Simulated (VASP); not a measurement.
**AgBr (measured structure), PBE single-point calculation: the unnamed code's output and VASP's**

```yaml
crystal:
  lattice:
    - [0.00000, 2.89276, 2.89276]
    - [2.89276, 0.00000, 2.89276]
    - [2.89276, 2.89276, 0.00000]
  atoms:
    - { symbol: Ag, position: [0.00000, 0.00000, 0.00000] }
    - { symbol: Br, position: [0.50000, 0.50000, 0.50000] }
```

The unnamed code printed

```
SCF 1 converged in 6 iterations: F = -10374.361158 eV  dr2 = 1.94e-9
  greatest PAW one-centre occupation: 1.000 electrons in one spin orbital (limit 2), on the Ag atom at site 0 (counted from 0), in its partial waves of l = 0
NSCF: frozen V_eff on 7 k-points
SCF converged after 6 iterations
Free energy (F): -10374.361158 eV
Harris-Foulkes:  -10374.361158 eV  (|F-HF|=1.51e-9)
Internal energy: -10374.361158 eV  (E = F + TS)
E sigma→0 (E₀):  -10374.361158 eV
Fermi energy:    8.177719 eV
--- Per-component energies (eV) ---
  E_band       = -369.351567
  E_kinetic    = 661.274232
  E_local      = -3359.644342  (includes V_loc(G=0)·N_el)
  E_nonlocal   = 153.903609
  E_hartree    = 1469.564484
  E_xc         = -447.302066
  E_vxc        = -335.725469  (∫ρ·V_xc dr)
  E_paw        = -6152.111022  (= ΣΔE_a)
  E_vpaw       = -428.291871  (= ΣTr[D̂ρ^β])
  E_aug_tail   = 0.000312  (compensation charges beyond the density's cutoff)
  E_ewald      = -2700.046365
  E_smearing   = -0.000000  (= −TS)
  E_closure    = -0.000000  (closes the sum)
  Σ components = -10374.361158   (vs F -10374.361158, Δ=0.00e0)
--- Forces (eV/Å), atoms counted from 1 ---
  atom   1  Ag    -0.00000000     0.00000000    -0.00000000
  atom   2  Br     0.00000000    -0.00000000     0.00000000
  max |Σ_I F_I| component: 1.33e-29 eV/Å
--- Stress (GPa, compression-positive) ---
        1.196257      -0.000000      -0.000000
        0.000000       1.196257      -0.000000
        0.000000       0.000000       1.196257
  P = ⅓ Tr σ = 1.1963 GPa (11.963 kbar)
--- Band table (eV; the first three rows and the last of 29) ---
  k-point 0: bands = ["-82.2011", "-45.7316", "-45.7316", "-45.7316", "-7.1173", "5.1157", "5.1157", "5.1163", "5.1163", "5.1163", "5.9650", "5.9650", "5.9650", "8.4935", "17.7452", "17.7452", "17.7452"]
  k-point 1: bands = ["-82.2011", "-45.7318", "-45.7317", "-45.7317", "-7.0603", "4.7334", "4.7334", "4.7816", "5.1568", "5.1568", "5.6184", "6.4127", "6.4127", "9.3242", "16.4122", "17.3636", "17.3636"]
  k-point 2: bands = ["-82.2010", "-45.7324", "-45.7317", "-45.7317", "-6.9170", "3.8143", "4.2362", "4.2362", "5.2571", "5.2571", "5.5816", "7.0802", "7.0802", "10.6682", "14.9738", "16.0593", "16.0593"]
  k-point 28: bands = ["-82.2010", "-45.7326", "-45.7326", "-45.7322", "-6.6400", "3.7604", "4.0216", "4.0216", "5.5038", "5.5076", "5.6045", "5.6045", "6.3495", "11.5692", "14.9558", "15.4878", "15.4878"]
```

Datasets and cutoffs are each program's own. VASP's cell holds 18 valence electrons and the unnamed code's 26. The unnamed code's stress includes a Pulay correction; VASP's doesn't.

**Question.** What does VASP give for the same cell and level of theory?

**Answer.** gap between bands v and c 0.68 eV; least direct gap 2.53 eV; pressure 1.1 GPa.

From OUTCAR

```
k-points           NKPTS =     29   k-points in BZ     NKDIM =     29   number of bands    NBANDS=     16

   NELECT =      18.0000    total number of electrons

   dimension x,y,z NGX =    30 NGY =   30 NGZ =   30
   dimension x,y,z NGXF=    60 NGYF=   60 NGZF=   60

  energy-cutoff  :      520.00
  volume of cell :       48.41
      direct lattice vectors                 reciprocal lattice vectors
     0.000000000  2.892762300  2.892762300    -0.172845173  0.172845173  0.172845173
     2.892762300  0.000000000  2.892762300     0.172845173 -0.172845173  0.172845173
     2.892762300  2.892762300  0.000000000     0.172845173  0.172845173 -0.172845173

 k-points in reciprocal lattice and weights: KPOINTS created by Atomic Simulation Env
   0.00000000  0.00000000  0.00000000       0.002
   0.12500000  0.00000000  0.00000000       0.016
   0.25000000  0.00000000  0.00000000       0.016
   0.37500000  0.00000000  0.00000000       0.016
   0.50000000  0.00000000  0.00000000       0.008
   0.12500000  0.12500000  0.00000000       0.012
   0.25000000  0.12500000  0.00000000       0.047
   0.37500000  0.12500000  0.00000000       0.047
   ...

 E-fermi :   3.6971

 k-point     1 :       0.0000    0.0000    0.0000
  band No.  band energies     occupation
      1     -11.5962      2.00000
      2       0.6361      2.00000
      3       0.6361      2.00000
      4       0.6363      2.00000
      5       0.6363      2.00000
      6       0.6363      2.00000
      7       1.4849      2.00000
      8       1.4849      2.00000
      9       1.4849      2.00000
     10       4.0125      0.00000
     11      13.2547      0.00000
     12      13.2547      0.00000
     13      13.2547      0.00000
     14      14.5311      0.00000
     15      15.0269      0.00000
     16      15.0269      0.00000

 k-point     2 :       0.1250    0.0000    0.0000
  band No.  band energies     occupation
      1     -11.5395      2.00000
      2       0.2538      2.00000
      3       0.2538      2.00000
      4       0.3017      2.00000
      5       0.6768      2.00000
      6       0.6768      2.00000
      7       1.1382      2.00000
      8       1.9326      2.00000
      9       1.9326      2.00000
     10       4.8432      0.00000
     11      11.9277      0.00000
     12      12.8753      0.00000
     13      12.8753      0.00000
     14      14.2341      0.00000
     15      14.2341      0.00000
     16      14.6212      0.00000

 k-point     3 :       0.2500    0.0000    0.0000
  band No.  band energies     occupation
      1     -11.3968      2.00000
      2      -0.6653      2.00000
      3      -0.2431      2.00000
      4      -0.2431      2.00000
      5       0.7770      2.00000
      6       0.7770      2.00000
      7       1.1014      2.00000
      8       2.6001      2.00000
      9       2.6001      2.00000
     10       6.1872      0.00000
     11      10.4912      0.00000
     12      11.5730      0.00000
     13      11.5730      0.00000
     14      14.4424      0.00000
     15      14.6793      0.00000
     16      14.6793      0.00000

 k-point     4 :       0.3750    0.0000    0.0000
  band No.  band energies     occupation
      1     -11.2448      2.00000
      2      -1.4523      2.00000
      3      -0.5767      2.00000
      4      -0.5767      2.00000
      5       0.8808      2.00000
      6       0.8808      2.00000
      7       1.2012      2.00000
      8       3.1287      2.00000
      9       3.1287      2.00000
     10       7.0094      0.00000
     11       9.8223      0.00000
     12      10.5302      0.00000
     13      10.5302      0.00000
     14      14.8375      0.00000
     15      15.7234      0.00000
     16      15.7234      0.00000

 k-point     5 :       0.5000    0.0000    0.0000
  band No.  band energies     occupation
      1     -11.1788      2.00000
      2      -1.7423      2.00000
      3      -0.6924      2.00000
      4      -0.6924      2.00000
      5       0.9249      2.00000
      6       0.9249      2.00000
      7       1.2557      2.00000
      8       3.3352      2.00000
      9       3.3352      2.00000
     10       7.1360      0.00000
     11       9.7902      0.00000
     12      10.1425      0.00000
     13      10.1425      0.00000
     14      15.5310      0.00000
     15      16.5072      0.00000
     16      16.5072      0.00000

 k-point     6 :       0.1250    0.1250    0.0000
  band No.  band energies     occupation
      1     -11.5224      2.00000
      2      -0.1890      2.00000
      3       0.5198      2.00000
      4       0.5198      2.00000
      5       0.5985      2.00000
      6       0.6581      2.00000
      7       1.5634      2.00000
      8       1.5634      2.00000
      9       1.6906      2.00000
     10       5.1735      0.00000
     11      12.0877      0.00000
     12      12.2004      0.00000
     13      12.8098      0.00000
     14      12.8098      0.00000
     15      16.1607      0.00000
     16      16.1713      0.00000

 ...

  Total        0.3455770      0.3455770      0.3455770      0.0000000     -0.0000000     -0.0000000
  in kB       11.4363432     11.4363432     11.4363432      0.0000000     -0.0000000     -0.0000000
  external PRESSURE =      11.4363432 kB  Pullay stress =       0.0000000 kB

 POSITION                                       TOTAL-FORCE (eV/Angst)
 -----------------------------------------------------------------------------------
      0.00000      0.00000      0.00000         0.000000      0.000000      0.000000
      2.89276      2.89276      2.89276        -0.000000     -0.000000     -0.000000
 -----------------------------------------------------------------------------------
    total drift:                               -0.000000      0.000000      0.000000

  FREE ENERGIE OF THE ION-ELECTRON SYSTEM (eV)
  ---------------------------------------------------
  free  energy   TOTEN  =        -4.9953015181 eV

  energy  without entropy=       -4.9953015177  energy(sigma->0) =       -4.99530152
```

Run time: the PBE single point behind this (2 atoms in its input) took 26 s (wall time) on one MPI rank of Intel Xeon Platinum 8488C. Command: `mpirun -np 1 vasp_std`. The host was shared, so the time is rough.
